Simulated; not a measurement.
# SrC2: relaxed-ion elastic tensor

These are results of DFT PBE, scalar-relativistic, plane waves, PAW, not measurements. Settings: 420 eV plane-wave cutoff, Γ-centred 10×10×10 mesh, fixed occupations. No spin polarisation.

Equilibrium structure at this level:
```
Sr C
1.0
    -2.06159    2.06159    3.40276
     2.06159   -2.06159    3.40276
     2.06159    2.06159   -3.40276
Sr C
1 2
Direct
  0.00000 0.00000 0.00000
  0.40735 0.40735 0.00000
  0.59265 0.59265 0.00000
```

Question: Give the relaxed-ion elastic constants (GPa, Voigt order xx yy zz yz xz xy, on the axes of the cell above).

Answer:
C11 = 81.7, C12 = 25.9, C13 = 16.4, C22 = 81.7, C23 = 16.4, C33 = 174.3, C44 = -3.6, C55 = -3.6, C66 = 34.3 GPa; the others vanish.

Question: Is the crystal stable against homogeneous strain?

Answer: No: the tensor has an eigenvalue of -3.6 GPa, so some strain lowers the energy.

Cost: 1 run of about 6.9 core-minutes, on Arm Neoverse N1 (shared hosts).